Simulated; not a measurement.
## VBiO4: do the settings matter for the field gradients?

This input was run with an electronic-structure code:

```yaml
crystal:
  lattice:
    - [-3.6515, 3.6515, 3.292]
    - [3.6515, -3.6515, 3.292]
    - [3.6515, 3.6515, -3.292]
  atoms:
    - { symbol: V, position: [0.5, 0.5, 0.0] }
    - { symbol: V, position: [0.25, 0.75, 0.5] }
    - { symbol: Bi, position: [0.75, 0.25, 0.5] }
    - { symbol: Bi, position: [0.0, 0.0, 0.0] }
    - { symbol: O, position: [0.155, 0.333, 0.822] }
    - { symbol: O, position: [0.083, 0.761, 0.678] }
    - { symbol: O, position: [0.511, 0.333, 0.178] }
    - { symbol: O, position: [0.083, 0.405, 0.322] }
    - { symbol: O, position: [0.595, 0.917, 0.678] }
    - { symbol: O, position: [0.667, 0.845, 0.178] }
    - { symbol: O, position: [0.239, 0.917, 0.322] }
    - { symbol: O, position: [0.667, 0.489, 0.822] }
kpoints:
  mp_grid: { grid: [4, 4, 4] }
scf:
  occupations: { method: fermi_dirac, width: 0.02 }
  max_iter: 60
hamiltonian:
  xc: pbe
  pseudopotentials: { kind: paw }
output:
  forces: true
  stress: true
  populations: true
  efg:
    quadrupole_moments_barn: { V: -0.052, Bi: -0.516, O: -0.02558 }
    contact_densities: true
total_charge: 6
```

```sh
dft run input.yaml --threads 1 --pin off --max-ram 2560MiB --backend cpu --events-out ev --progress --plain --runs-dir out
```

It converged. Of its output the block on the nuclei alone is shown, without the SCF iterations, energies, forces and stress (one atom of each set):

```
--- PAW observables at the nuclei: V_zz in 10²¹ V/m², potentials from the cell's mean, atoms counted from 1 ---
  atom   1  V  V_zz =    -1.937154   η = 0.0000   by run symmetry: allowed   C_q = +2.4357 MHz
            electrostatic potential = -2687.659747 V   contact ρ = 66020.519421 e/Å³
  atom   3  Bi V_zz =    +6.423097   η = 0.0000   by run symmetry: allowed   C_q = -80.1399 MHz
            electrostatic potential = -17825.392677 V   contact ρ = 17906301.589784 e/Å³
  atom   5  O  V_zz =    -6.592981   η = 0.0680   by run symmetry: allowed   C_q = +4.0779 MHz
            electrostatic potential = -621.049420 V   contact ρ = 2162.964877 e/Å³
```

Task: Can these gradients be trusted, and how do they compare with a run on standard settings?

Result: No. Against the standard input the change is `total_charge`: not typed → 6; `scf.max_iter`: not typed → 60. A site carries the number of its first atom; V_zz in 10²¹ V/m².

```
site  V_zz standard  η standard  V_zz here  η here
   V          -3.83        0.00      -1.94    0.00
  Bi          12.17        0.00       6.42    0.00
   O          -3.27        0.51      -6.59    0.07
```

The largest change of V_zz along a kept axis is on Bi, from 12.17 to 6.42. In per cent, |V_zz| changes by -49 on V, -47 on Bi (all sites that start above 2, bar those whose gradient vanishes or changes sign or whose main axis turns by over 40°). On O the largest principal value lies along another axis in the second run, so the two V_zz can't be compared directly. The changed cell holds a charge of +6 on a uniform background, so it isn't the neutral crystal. At these positions the changed run has forces up to 2.2 eV/Å, so its atoms aren't at their own equilibrium. The gap no longer holds the Fermi energy in the changed run, so its gradients also hang on the k-mesh and the smearing. SCF iterations: 7 and 11. The changed input holds a charge that the system can't hold, so its numbers aren't properties of the crystal.

On the reference run: The largest force is 1.1 eV/Å, so the atoms aren't at the calculated equilibrium and relaxing them would move these values. Spin–orbit coupling is left out, which by the program's warning shifts gradients at and beside heavy atoms such as Bi by some per cent, and by up to a factor of two.

Time and hardware: of two timed runs behind this (inputs of 12 atoms), the shorter took 10 s of wall time and the longer 15 s, on one thread of Intel Xeon Platinum 8488C (Sapphire Rapids). The hosts were shared with other jobs. The program was a development build.
